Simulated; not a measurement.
**Electric field gradients in Ti8C5**

The cell is a computed structure from the Materials Project (it need not be an observed phase), ions relaxed with PBE at fixed cell.

```cif
data_Ti8C5
_symmetry_space_group_name_H-M 'R-3m:H'
_symmetry_Int_Tables_number 166
_cell_length_a 6.1284
_cell_length_b 6.1284
_cell_length_c 14.8397
_cell_angle_alpha 90.000
_cell_angle_beta 90.000
_cell_angle_gamma 120.000
loop_
_atom_site_label
_atom_site_type_symbol
_atom_site_symmetry_multiplicity
_atom_site_Wyckoff_symbol
_atom_site_fract_x
_atom_site_fract_y
_atom_site_fract_z
Ti1 Ti 18 h 0.8287 0.1713 0.4210
Ti7 Ti 6 c 0.0000 0.0000 0.2445
C9 C 9 d 0.8333 0.6667 0.1667
C12 C 3 b 0.0000 0.0000 0.5000
C13 C 3 a 0.0000 0.0000 0.0000
```

One atom of each set is listed; the run and its k-mesh use a cell of 13 atoms with edges of 6.08, 6.08, 6.08 Å.

Method: Kohn–Sham DFT, r2SCAN, plane waves and PAW (field gradients read without the response of the frozen cores, which leaves them typically 4 to 6 % off), scalar-relativistic, 500 eV cutoff, Γ-centred 7×7×7 k-points, Fermi–Dirac smearing 0.05 eV.

V_zz is the principal component of the electric field gradient with the largest magnitude, η = (V_xx − V_yy)/V_zz and C_Q = eQV_zz/h.

⁴⁷Ti: I = 5/2, Q = 302.0 mb. Q values from Pyykkö, Mol. Phys. 116, 1328 (2018).

```json
{"site": "Ti1", "atoms": "6", "first shell": "4 C at 2.10–2.16 Å", "V_zz (10²¹ V/m²)": "-4.19", "η": "0.19", "C_Q (MHz)": "-30.6"}
{"site": "Ti7", "atoms": "2", "first shell": "3 C at 2.11 Å", "V_zz (10²¹ V/m²)": "0.78", "η": "0.00", "C_Q (MHz)": "5.72"}
{"site": "C9", "atoms": "3", "first shell": "6 Ti at 2.10–2.11 Å", "V_zz (10²¹ V/m²)": "0.39", "η": "0.28", "C_Q (MHz)": "–"}
{"site": "C12", "atoms": "1", "first shell": "6 Ti at 2.16 Å", "V_zz (10²¹ V/m²)": "0.91", "η": "0.00", "C_Q (MHz)": "–"}
{"site": "C13", "atoms": "1", "first shell": "6 Ti at 2.16 Å", "V_zz (10²¹ V/m²)": "-0.49", "η": "0.00", "C_Q (MHz)": "–"}
```

An axis of threefold or higher order runs through Ti7, C12 and C13, so V_zz lies along it and η is zero.

C has no stable isotope with a ground-state quadrupole moment in the table, so no C_Q is given.

The run finds no gap above 0.1 eV (a metal, or nearly one), so the gradients can move by 10 % or more with the k-mesh.

Hardware: 1 thread of AMD EPYC 9R14 (Zen 4) (x86_64; 16 cores open to the job, memory cap 3.0 GiB, no GPU), a shared host with a load of 0.3 a core. Wall time 40 s, CPU time 40 s, peak memory 1.1 GiB.
